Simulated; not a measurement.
# TaAl3 (I4/mmm): further runs

One crystal, TaAl3, is run at these levels: LDA; tasks: single point, equation of state.

Program: an electronic-structure code. These are calculated values, not measurements. Logs are shortened: lines on timing, memory, paths and dates and some standing lists are left out, and cuts for length are marked.

### Step 1. The crystal as given

It takes space group I4/mmm (No. 139, tetragonal). The conventional cell has a = 3.841 Å, b = 3.841 Å, c = 8.540 Å, α = 90.00°, β = 90.00°, γ = 90.00°. Ta (site symmetry 4/mmm) is surrounded by 12 Al at 2.72 to 2.87 Å. Al (site symmetry -4m2) is surrounded by 8 Al at 2.72 to 2.87 Å and 4 Ta at 2.87 Å. Al (site symmetry 4/mmm) is surrounded by 4 Ta at 2.72 Å and 8 Al at 2.87 Å.

### Step 2. Single point, LDA, 14.81 Å³/atom (volume scaled by 0.94)

input.yaml reads:

```yaml
crystal:
  lattice:
    - [-1.8813930804, 1.8813930804, 4.1829306428]
    - [1.8813930804, -1.8813930804, 4.1829306428]
    - [1.8813930804, 1.8813930804, -4.1829306428]
  atoms:
    - { symbol: Ta, position: [0.5, 0.5, 0.0] }
    - { symbol: Al, position: [0.25, 0.75, 0.5] }
    - { symbol: Al, position: [0.75, 0.25, 0.5] }
    - { symbol: Al, position: [0.0, 0.0, 0.0] }
hamiltonian:
  xc: lda
  pseudopotentials: { kind: paw }
kpoints:
  mp_grid: { grid: [10, 10, 10] }
scf:
  occupations: { method: fermi_dirac, width: 0.05 }
output:
  forces: true
  stress: true
  eigenvalues: true
  write_density: true
  write_potential: true
  elf: true
  volumetric_format: npy
```

Potentials or basis: built-in PAW.

On the command line:

```console
$ dft run input.yaml --threads 2 --pin off --max-ram 5632MiB --backend cpu --events-out ev --progress --plain --runs-dir out
```

Output:

```text
Warning: RAYON_NUM_THREADS=2 ignored (pool sized by the plan → 2); use --threads N
Engine: dft, aarch64-unknown-linux-gnu
Pseudopotentials: kind: paw
Pseudopotential: Ta, paw, valence charge 13, recommended cutoff 420 eV (normal), Ta.paw
Pseudopotential: Al, paw, valence charge 3, recommended cutoff 420 eV (normal), Al.paw
Functional definition: SPW92
  exchange = slater_x
  correlation = pw_c
Crystal: 4 atoms, lattice volume = 59.224 Å³
Basis set: ecut = 420 eV, 1177 PW (Γ)
Bands: 15, of which v1, the nominal top of the filled ones, is band 11 counted from 1 (10 counted from 0)
Symmetry: 16 space group operations
Space group: I4/mmm (ITA 139), of the structure as read, at distance tolerance 3.9e-5 Å
k-points: 102 of 1000
Non-local potential: Ta, projectors of the file, l = 0: 3, l = 1: 2, l = 2: 2, l = 3: 1
Non-local potential: Al, projectors of the file, l = 0: 2, l = 1: 2, l = 2: 1
PAW form: soft (Blöchl's): semilocal exchange-correlation on the pseudo side does not see the compensation charge
PAW frozen core: Ta, regenerated for the run's functional, and the local potential with it (the file was generated under x = pbe(κ = 0.804, μ = 0.2195149727645171), c = pbe(β = 0.06672455060314922))
PAW frozen core: Al, regenerated for the run's functional, and the local potential with it (the file was generated under x = pbe(κ = 0.804, μ = 0.2195149727645171), c = pbe(β = 0.06672455060314922))
PAW one-centre angular grid: Ta, 590 points (default); XC on 64 Gauss nodes
PAW one-centre angular grid: Al, 110 points (default); XC on 64 Gauss nodes
Initial density: superposition of atomic densities (neutral atoms: chi_scale 0, normalization atom), corrected by the library's trained network
Initial wavefunctions: pseudopotential atomic-orbital guess
Functional: x = slater, c = lda
SCF iter   1: F=—  HF=-11222.556735 eV  |F-HF|=—  |Δ(HF+E_count)|=         —  Δρ=5.78e-3  dr2=3.47e-2  ethr=1.77e-3  ⟨swp⟩=5.9  Hψ=9333  notcnv=0
preconditioner: auto → Kerker (q_TF=auto, 2.313 Å⁻¹)  [metal: Δε(μ)=0.029 eV  Ē_g=6.343 eV  σ=0.050 eV  W_gap=0.14  n_scr=10 (ndim 8)  ℏωp=18.1 eV  f_vac=0.000  D(μ)=0.52/eV (n_scr^D=0)]
SCF iter   2: F=—  HF=-11222.550108 eV  |F-HF|=—  |Δ(HF+E_count)|=   6.63e-3  Δρ=2.61e-3  dr2=4.53e-3  ethr=1.58e-4  ⟨swp⟩=1.4  Hψ=2411  notcnv=0
SCF iter   3: F=—  HF=-11222.549024 eV  |F-HF|=—  |Δ(HF+E_count)|=   1.08e-3  Δρ=8.29e-4  dr2=3.95e-4  ethr=2.06e-5  ⟨swp⟩=2.1  Hψ=1879  notcnv=0
SCF iter   4: F=—  HF=-11222.548903 eV  |F-HF|=—  |Δ(HF+E_count)|=   1.21e-4  Δρ=1.20e-4  dr2=1.21e-5  ethr=1.80e-6  ⟨swp⟩=2.4  Hψ=2189  notcnv=0
SCF iter   5: F=—  HF=-11222.548899 eV  |F-HF|=—  |Δ(HF+E_count)|=   3.72e-6  Δρ=1.64e-5  dr2=1.89e-7  ethr=5.50e-8  ⟨swp⟩=2.0  Hψ=2135  notcnv=0
SCF iter   6: F=-11222.548899 eV  HF=-11222.548899 eV  |F-HF|=1.76e-10  |Δ(HF+E_count)|=   3.36e-8  Δρ=1.69e-6  dr2=1.26e-9  ethr=4.55e-10  ⟨swp⟩=8.9  Hψ=10338  notcnv=0
SCF 1 converged in 6 iterations: F = -11222.548899 eV  dr2 = 1.26e-9
SCF converged after 6 iterations
Free energy (F): -11222.548899 eV
Harris-Foulkes:  -11222.548899 eV  (|F-HF|=1.76e-10)
Internal energy: -11222.543849 eV  (E = F + TS)
E sigma→0 (E₀):  -11222.546374 eV
Entropy (-TS):   -0.005050 eV (-1.263 meV/atom)
Fermi energy:    12.385060 eV
--- Per-component energies (eV) ---
  E_band       = -123.902417
  E_kinetic    = 444.843429
  E_local      = -937.243745  (includes V_loc(G=0)·N_el)
  E_nonlocal   = 55.411588
  E_hartree    = 371.235590
  E_xc         = -338.939242
  E_vxc        = -297.137120  (∫ρ·V_xc dr)
  E_paw        = -9480.627804  (= ΣΔE_a)
  E_vpaw       = -132.247666  (= ΣTr[D̂ρ^β])
  E_aug_tail   = 0.000131  (compensation charges beyond the density's cutoff)
  E_ewald      = -1337.649849
  E_core_change = 0.426052  (= ΣΔE_core)
  E_smearing   = -0.005050  (= −TS)
  E_closure    = -0.000000  (closes the sum)
  Σ components = -11222.548899   (vs F -11222.548899, Δ=0.00e0)
--- Forces (eV/Å), atoms counted from 1 ---
  atom   1  Ta     0.00000000     0.00000000    -0.00000000
  atom   2  Al     0.00000000     0.00000000     0.00000000
  atom   3  Al     0.00000000     0.00000000     0.00000000
  atom   4  Al    -0.00000000     0.00000000     0.00000000
  max |Σ_I F_I| component: 2.08e-17 eV/Å
--- Stress (GPa, compression-positive) ---
        4.068201      -0.000000       0.000000
       -0.000000       4.068201      -0.000000
        0.000000       0.000000       3.954456
  P = ⅓ Tr σ = 4.0303 GPa (40.303 kbar)
--- Band table (eV; the first three rows and the last of 102) ---
  k-point 0: bands = ["-55.0162", "-21.6746", "-21.6746", "-21.4955", "1.1371", "8.2267", "9.3221", "9.3406", "10.0453", "10.0453", "12.5364", "13.8416", "13.8416", "14.3802", "14.4480"]
  k-point 1: bands = ["-55.0160", "-21.6809", "-21.6799", "-21.4946", "1.3763", "8.4450", "8.8497", "9.2787", "9.4780", "10.5826", "11.4367", "14.1130", "14.1223", "14.2568", "15.2135"]
  k-point 2: bands = ["-55.0154", "-21.6965", "-21.6936", "-21.4924", "2.0734", "8.3489", "8.4707", "9.0038", "9.2198", "9.8288", "10.9594", "14.0816", "14.2556", "14.6611", "16.5575"]
  k-point 101: bands = ["-55.0162", "-21.6752", "-21.6752", "-21.5030", "3.3479", "3.4770", "8.7689", "11.0191", "11.0614", "11.0614", "12.3121", "12.3121", "12.7576", "15.3841", "17.8813"]
```

Wall time 4.4 s (2 threads of Arm Neoverse V1, shared host); peak memory 0.37 GiB.

Results:

* Free energy: -11222.5489 eV
* Pressure: 4.0 GPa
* Band gap on the k mesh: none (metal or under the smearing width)

Caveat: the PAW data sets come from PBE, with cores solved anew for the run's functional, which leaves a small shift of forces and pressure.

### Step 3. Single point, LDA, 15.12 Å³/atom (volume scaled by 0.96)

Edit input.yaml of step 2 so:

```diff
@@ -2,5 +2,5 @@
   lattice:
-    - [-1.8813930804, 1.8813930804, 4.1829306428]
-    - [1.8813930804, -1.8813930804, 4.1829306428]
-    - [1.8813930804, 1.8813930804, -4.1829306428]
+    - [-1.894642764, 1.894642764, 4.2123888714]
+    - [1.894642764, -1.894642764, 4.2123888714]
+    - [1.894642764, 1.894642764, -4.2123888714]
   atoms:
@@ -21,5 +21 @@
   eigenvalues: true
-  write_density: true
-  write_potential: true
-  elf: true
-  volumetric_format: npy
```

Potentials or basis: built-in PAW.

On the command line:

```console
$ dft run input.yaml --threads 2 --pin off --max-ram 5632MiB --backend cpu --events-out ev --progress --plain --runs-dir out
```

Wall time 3.1 s (2 threads of Arm Neoverse V1, shared host); peak memory 0.37 GiB.

Results (log left out):

```
Free energy            : -11222.5676 eV
Pressure               : 0.8 GPa
Band gap on the k mesh : none (metal or under the smearing width)
```

Caveat: the PAW data sets come from PBE, with cores solved anew for the run's functional, which leaves a small shift of forces and pressure.

### Step 4. Single point, LDA, 15.44 Å³/atom (volume scaled by 0.98)

Edit input.yaml of step 3 so:

```diff
@@ -2,5 +2,5 @@
   lattice:
-    - [-1.894642764, 1.894642764, 4.2123888714]
-    - [1.894642764, -1.894642764, 4.2123888714]
-    - [1.894642764, 1.894642764, -4.2123888714]
+    - [-1.9077096787, 1.9077096787, 4.2414407472]
+    - [1.9077096787, -1.9077096787, 4.2414407472]
+    - [1.9077096787, 1.9077096787, -4.2414407472]
   atoms:
```

On the command line:

```console
$ dft run input.yaml --threads 2 --pin off --max-ram 5632MiB --backend cpu --events-out ev --progress --plain --runs-dir out
```

Wall time 3.2 s (2 threads of Arm Neoverse V1, shared host); peak memory 0.37 GiB.

It converged, with:

* Free energy: -11222.5621 eV
* Pressure: -2.1 GPa
* Band gap on the k mesh: none (metal or under the smearing width)

Caveat: the PAW data sets come from PBE, with cores solved anew for the run's functional, which leaves a small shift of forces and pressure.

### Step 5. Single point, LDA, 15.75 Å³/atom

Edit input.yaml of step 4 so:

```diff
@@ -2,5 +2,5 @@
   lattice:
-    - [-1.9077096787, 1.9077096787, 4.2414407472]
-    - [1.9077096787, -1.9077096787, 4.2414407472]
-    - [1.9077096787, 1.9077096787, -4.2414407472]
+    - [-1.9206, 1.9206, 4.2701]
+    - [1.9206, -1.9206, 4.2701]
+    - [1.9206, 1.9206, -4.2701]
   atoms:
@@ -21 +21,5 @@
   eigenvalues: true
+  write_density: true
+  write_potential: true
+  elf: true
+  volumetric_format: npy
```

On the command line:

```console
$ dft run input.yaml --threads 2 --pin off --max-ram 5632MiB --backend cpu --events-out ev --progress --plain --runs-dir out
```

It took 4.3 s on 2 threads of Arm Neoverse V1, shared host; peak memory 0.38 GiB.

It converged, with:

- Free energy: -11222.5347 eV
- Pressure: -4.8 GPa
- Band gap on the k mesh: none (metal or under the smearing width)

Caveat: the PAW data sets come from PBE, with cores solved anew for the run's functional, which leaves a small shift of forces and pressure.

### Step 6. Single point, LDA, 16.07 Å³/atom (volume scaled by 1.02)

Edit input.yaml of step 5 so:

```diff
@@ -2,5 +2,5 @@
   lattice:
-    - [-1.9206, 1.9206, 4.2701]
-    - [1.9206, -1.9206, 4.2701]
-    - [1.9206, 1.9206, -4.2701]
+    - [-1.933319576, 1.933319576, 4.2983796321]
+    - [1.933319576, -1.933319576, 4.2983796321]
+    - [1.933319576, 1.933319576, -4.2983796321]
   atoms:
```

Potentials or basis: built-in PAW.

On the command line:

```console
$ dft run input.yaml --threads 2 --pin off --max-ram 5632MiB --backend cpu --events-out ev --progress --plain --runs-dir out
```

Run time: 4.4 s. Hardware: 2 threads of Arm Neoverse V1, shared host; peak memory 0.38 GiB.

Results (log left out):

```yaml
Free_energy: -11222.4877 eV
Pressure: -7.1 GPa
Band_gap_on_the_k_mesh: none (metal or under the smearing width)
```

Caveat: the PAW data sets come from PBE, with cores solved anew for the run's functional, which leaves a small shift of forces and pressure.

### Step 7. Single point, LDA, 16.38 Å³/atom (volume scaled by 1.04)

Edit input.yaml of step 6 so:

```diff
@@ -2,5 +2,5 @@
   lattice:
-    - [-1.933319576, 1.933319576, 4.2983796321]
-    - [1.933319576, -1.933319576, 4.2983796321]
-    - [1.933319576, 1.933319576, -4.2983796321]
+    - [-1.945873951, 1.945873951, 4.3262919703]
+    - [1.945873951, -1.945873951, 4.3262919703]
+    - [1.945873951, 1.945873951, -4.3262919703]
   atoms:
@@ -21,5 +21 @@
   eigenvalues: true
-  write_density: true
-  write_potential: true
-  elf: true
-  volumetric_format: npy
```

On the command line:

```console
$ dft run input.yaml --threads 2 --pin off --max-ram 5632MiB --backend cpu --events-out ev --progress --plain --runs-dir out
```

Wall time 3.3 s (2 threads of Arm Neoverse V1, shared host); peak memory 0.38 GiB.

Results (log left out):

```
Free energy            : -11222.4231 eV
Pressure               : -9.3 GPa
Band gap on the k mesh : none (metal or under the smearing width)
```

Caveat: the PAW data sets come from PBE, with cores solved anew for the run's functional, which leaves a small shift of forces and pressure.

### Step 8. Single point, LDA, 16.70 Å³/atom (volume scaled by 1.06)

Edit input.yaml of step 7 so:

```diff
@@ -2,5 +2,5 @@
   lattice:
-    - [-1.945873951, 1.945873951, 4.3262919703]
-    - [1.945873951, -1.945873951, 4.3262919703]
-    - [1.945873951, 1.945873951, -4.3262919703]
+    - [-1.9582683867, 1.9582683867, 4.353848713]
+    - [1.9582683867, -1.9582683867, 4.353848713]
+    - [1.9582683867, 1.9582683867, -4.353848713]
   atoms:
```

On the command line:

```console
$ dft run input.yaml --threads 2 --pin off --max-ram 5632MiB --backend cpu --events-out ev --progress --plain --runs-dir out
```

Wall time 3.3 s (2 threads of Arm Neoverse V1, shared host); peak memory 0.38 GiB.

Results (log left out):

| Quantity | Value |
| --- | --- |
| Free energy | -11222.3425 eV |
| Pressure | -11.2 GPa |
| Band gap on the k mesh | none (metal or under the smearing width) |

Caveat: the PAW data sets come from PBE, with cores solved anew for the run's functional, which leaves a small shift of forces and pressure.

### Step 9. Equation of state, LDA

Potentials or basis: built-in PAW.

No new run: the results of the series are fitted here.

Results:

- Equilibrium volume: 15.20 Å³/atom
- Bulk modulus at fixed shape and positions: 145 GPa
- Pressure derivative of the bulk modulus: 4.1

Energy against volume, from the lowest point:
```csv
volume (Å³/atom),energy (meV/atom)
14.806,4.68
15.121,0.00
15.436,1.38
15.751,8.22
16.066,19.97
16.381,36.13
16.696,56.27
```

Caveat: the cell was scaled at fixed shape and fractional positions, which overstates the stiffness of a crystal with free parameters, most of all of layers and chains. The run has no spin-orbit coupling, so splittings on Ta are missing.
